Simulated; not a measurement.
Structure: an 8-atom cell of BaSnF6 (R-3) from a materials database, at its r2SCAN minimum. The symmetry is R-3 (No. 148, trigonal); a = 7.407 Å, c = 7.383 Å in the conventional setting, 14.62 Å³ an atom. Ba is surrounded by 12 F at 2.80–2.92 Å; Sn is surrounded by 6 F at 1.97 Å; F is surrounded by 1 Sn at 1.97 Å and 2 Ba at 2.80–2.92 Å.

```
Ba Sn F
1.0
     3.70347    2.13820    2.46109
    -3.70347    2.13820    2.46109
     0.00000   -4.27639    2.46109
Ba Sn F
1 1 6
Direct
  0.00000 0.00000 0.00000
  0.50000 0.50000 0.50000
  0.26738 0.16671 0.56895
  0.56895 0.26738 0.16671
  0.83329 0.43105 0.73262
  0.43105 0.73262 0.83329
  0.73262 0.83329 0.43105
  0.16671 0.56895 0.26738
```

4 runs of the program on this cell differ in the functional (and in the settings that go with it). Levels are in eV from each run's valence top; v1 is the last filled band, c1 the first empty one.

Run A, mean stress +0.5 GPa (compression positive):
```
point     v5     v3     v1     c1     c2     c3
    Γ  -0.59  -0.08  -0.01   8.61  13.04  13.04
    L  -0.43  -0.22   0.00   9.86  12.07  12.57
    T  -0.67  -0.21  -0.06  10.20  12.13  12.23
   P₀  -0.48  -0.13  -0.06  10.14  12.40  12.40
```

Run B, mean stress +0.6 GPa (compression positive):
```
point     v5     v3     v1    c1     c2     c3
    Γ  -0.59  -0.08  -0.01  7.84  12.25  12.25
    L  -0.43  -0.22   0.00  9.08  11.29  11.79
    T  -0.67  -0.20  -0.06  9.41  11.35  11.44
   P₀  -0.48  -0.13  -0.06  9.36  11.61  11.61
```

Run C, mean stress +4.6 GPa (compression positive):
```
point     v5     v3     v1    c1    c2    c3
    Γ  -0.65  -0.12   0.00  5.54  9.94  9.94
    L  -0.52  -0.23  -0.02  6.67  9.01  9.48
    T  -0.74  -0.19  -0.09  6.94  9.05  9.17
   P₀  -0.61  -0.12  -0.09  6.91  9.33  9.33
```

Run D, mean stress 0.0 GPa (compression positive):
```
point     v5     v3     v1    c1     c2     c3
    Γ  -0.63  -0.11   0.00  6.38  10.72  10.72
    L  -0.52  -0.23  -0.01  7.53   9.84  10.36
    T  -0.74  -0.19  -0.09  7.84   9.93   9.93
   P₀  -0.58  -0.12  -0.09  7.79  10.09  10.09
```

Question: Match the runs to PBE, r2SCAN, HSE06, PBE0.

Answer: A is PBE0, B is HSE06, C is PBE, D is r2SCAN. In order of the gap: PBE 5.54, r2SCAN 6.38, HSE06 7.84, PBE0 8.61 eV. The stress vanishes for r2SCAN, which relaxed the cell.

The values are computed, spin-unpolarised, and not measurements.

The runs are scalar-relativistic, without spin-orbit coupling.

The stress of a hybrid is loosely converged in these runs.

The meshes of the hybrids are coarse, so their gaps aren't converged to the digits shown.

Wall-clock times with 8 atoms in the input: PBE band structure, 4.6 s; r2SCAN single point, 7.1 s; PBE relaxation, 32 s; HSE06 single point, 75 s; r2SCAN relaxation, 76 s; PBE0 single point, 79 s. They ran on 4 threads of Arm Neoverse V2. Launch command: `dft run input.yaml --threads 4 --pin off --max-ram 5529MiB --backend cpu --events-out ev --progress --plain --runs-dir out`. This isn't a like-for-like benchmark. The hosts were shared with other jobs. The program was a development build.
